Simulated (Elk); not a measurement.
Wanted: the native input for an Elk 11.2.3 (patched build) run.

```
Task                                      : band structure
Functional                                : TB-mBJ
Potentials or basis                       : APW+lo
rgkmax                                    : 8
k mesh                                    : 9 × 9 × 9
Occupations                               : fermi-dirac, width 0.05 eV
Spin                                      : collinear spin, ferromagnetic start
Seed fields in the spheres                : [1.0, 0.0, 0.0] a.u.
Band path                                 : G-X-W-K-G-L-U-W-L-K
Local orbitals added to the species files : ["Si d"]
tasks                                     : [0, 21]
Muffin-tin radii                          : Ni 2.16, Si 1.98 bohr
gmaxvr                                    : 14
lmaxapw                                   : 9
lmaxo                                     : 8
nrmtscf                                   : 1.5
nempty                                    : 12
epsengy                                   : 1e-05
maxscl                                    : 120
spinpol                                   : yes
reducebf                                  : 0.5
mixtype                                   : 1
beta0                                     : 0.15
metagga                                   : yes
```

Si2Ni:

```
Ni Si
1.0
     0.00000    2.70300    2.70300
     2.70300    0.00000    2.70300
     2.70300    2.70300    0.00000
Ni Si
1 2
Direct
  0.00000 0.00000 0.00000
  0.75000 0.75000 0.75000
  0.25000 0.25000 0.25000
```

One way to write it, as run:

elk.in

```
tasks
  0
  21

xctype
  100 208 12

rgkmax
  8.0

gmaxvr
  14.0

lmaxapw
  9

lmaxo
  8

nrmtscf
  1.5

nempty
  12

epsengy
  1e-05

maxscl
  120

stype
  3

swidth
  0.001837466

spinpol
  .true.

reducebf
  0.5

mixtype
  1

beta0
  0.15

metagga
  .true.

plot1d
  10 80
  0.0 0.0 0.0
  0.5 0.0 0.5
  0.5 0.25 0.75
  0.375 0.375 0.75
  0.0 0.0 0.0
  0.5 0.5 0.5
  0.625 0.25 0.625
  0.5 0.25 0.75
  0.5 0.5 0.5
  0.375 0.375 0.75

sppath
  './'

avec
  0.00000000000 5.10792971486 5.10792971486
  5.10792971486 0.00000000000 5.10792971486
  5.10792971486 5.10792971486 0.00000000000

atoms
  2
  'Ni.in'
  1
  0.0000000000 0.0000000000 0.0000000000   0.000 0.000 1.000
  'Si.in'
  2
  0.7500000000 0.7500000000 0.7500000000   0.000 0.000 0.000
  0.2500000000 0.2500000000 0.2500000000   0.000 0.000 0.000

ngridk
  9 9 9
```

Ni.in

```
 'Ni'                                       : spsymb
 'nickel'                                   : spname
  -28.0000                                  : spzn
   106991.5231                              : spmass
  0.377964E-06    2.1600    41.5377    500    : rminsp, rmt, rmaxsp, nrmt
  10                                        : nstsp
   1   0   1   2.00000  T                   : nsp, lsp, ksp, occsp, spcore
   2   0   1   2.00000  T
   2   1   1   2.00000  T
   2   1   2   4.00000  T
   3   0   1   2.00000  T
   3   1   1   2.00000  F
   3   1   2   4.00000  F
   3   2   2   4.00000  F
   3   2   3   4.00000  F
   4   0   1   2.00000  F
   1                                        : apword
    0.1500   0  F                           : apwe0, apwdm, apwve
   0                                        : nlx
   5                                        : nlorb
   0   2                                    : lorbl, lorbord
    0.1500   0  F                           : lorbe0, lorbdm, lorbve
    0.1500   1  F
   1   2                                    : lorbl, lorbord
    0.1500   0  F                           : lorbe0, lorbdm, lorbve
    0.1500   1  F
   2   2                                    : lorbl, lorbord
    0.1500   0  F                           : lorbe0, lorbdm, lorbve
    0.1500   1  F
   1   2                                    : lorbl, lorbord
    0.1500   0  F                           : lorbe0, lorbdm, lorbve
   -2.5905   0  T
   2   2                                    : lorbl, lorbord
    0.1500   0  F                           : lorbe0, lorbdm, lorbve
   -0.3317   0  T
```

Si.in

```
 'Si'                                       : spsymb
 'silicon'                                  : spname
  -14.0000                                  : spzn
   51196.73458                              : spmass
  0.534522E-06    1.9800    46.0261    400    : rminsp, rmt, rmaxsp, nrmt
   7                                        : nstsp
   1   0   1   2.00000  T                   : nsp, lsp, ksp, occsp, spcore
   2   0   1   2.00000  T
   2   1   1   2.00000  T
   2   1   2   4.00000  T
   3   0   1   2.00000  F
   3   1   1   1.00000  F
   3   1   2   1.00000  F
   1                                        : apword
    0.1500   0  F                           : apwe0, apwdm, apwve
   0                                        : nlx
  3    : nlorb
   0   2                                    : lorbl, lorbord
    0.1500   0  F                           : lorbe0, lorbdm, lorbve
    0.1500   1  F
   1   2                                    : lorbl, lorbord
    0.1500   0  F                           : lorbe0, lorbdm, lorbve
    0.1500   1  F
   2   2
    0.3000   0  F
    0.3000   1  F
```

Potentials or basis: APW+lo.

Launch:

```bash
$ OMP_NUM_THREADS=4 elk
```

It gave:

```yaml
Band_gap_along_the_path: none (metal or under the smearing width)
Net_moment: 0.00 μB per cell
Density_of_states_at_the_Fermi_level: 1.10 states/eV per cell
```

Caveat: no other magnetic states were tried; this is a model potential without an energy functional, so only levels have meaning; some core charge leaks from the spheres.

Run time: 16 min on 4 threads of Arm Neoverse V1, on a shared host, peak memory 0.84 GiB.
